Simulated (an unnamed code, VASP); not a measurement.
**Two plane-wave programs on ZrO2**

```
CELL_PARAMETERS angstrom
0.00000 2.73075 2.63483
2.30867 0.00000 2.63483
2.30867 2.73075 0.00000
ATOMIC_POSITIONS crystal
Zr 0.00000 0.00000 0.00000
O 0.25000 0.25000 0.25000
O 0.75000 0.75000 0.75000
```

Change from the starting cell: strain +e along x and -e along y -0.0825, strain +e along z and -e/2 along x and y +0.0300.

Alike in both runs: task single point; functional PBE; k mesh 8 × 8 × 8; occupations gaussian, width 0.05 eV; no spin polarisation.

```csv
,VASP,unnamed code
version,VASP 6.6.1,unnamed code
potentials or method,"VASP PAW PBE potentials, release 64 (Zr_sv, O)","scalar-relativistic, plane waves, PAW"
plane-wave cutoff (eV),520,520
valence electrons in the cell,24,24
```

The unnamed code gave:

```
gap on the k mesh at the Fermi level (eV)       : 1.16
least direct gap on the mesh (eV)               : 1.52
pressure (GPa)                                  : 3.1
largest component of the traceless stress (GPa) : 43.69
```

What did VASP give for the same quantities?

gap on the k mesh at the Fermi level (eV): 1.15; least direct gap on the mesh (eV): 1.51; pressure (GPa): 3.4; largest component of the traceless stress (GPa): 43.62.

A k mesh can miss the band edges.

Time and hardware:

- unnamed code: 3.9 s of wall time on 1 thread of an Arm Neoverse V2, started by `dft run input.yaml --threads 1 --pin off --max-ram 2048MiB --backend cpu --events-out ev --progress --plain --runs-dir out`.

Each time is that of a single run on a host shared with other jobs, which can slow it. A time includes anything else that the run computed. The unnamed code was a development build.
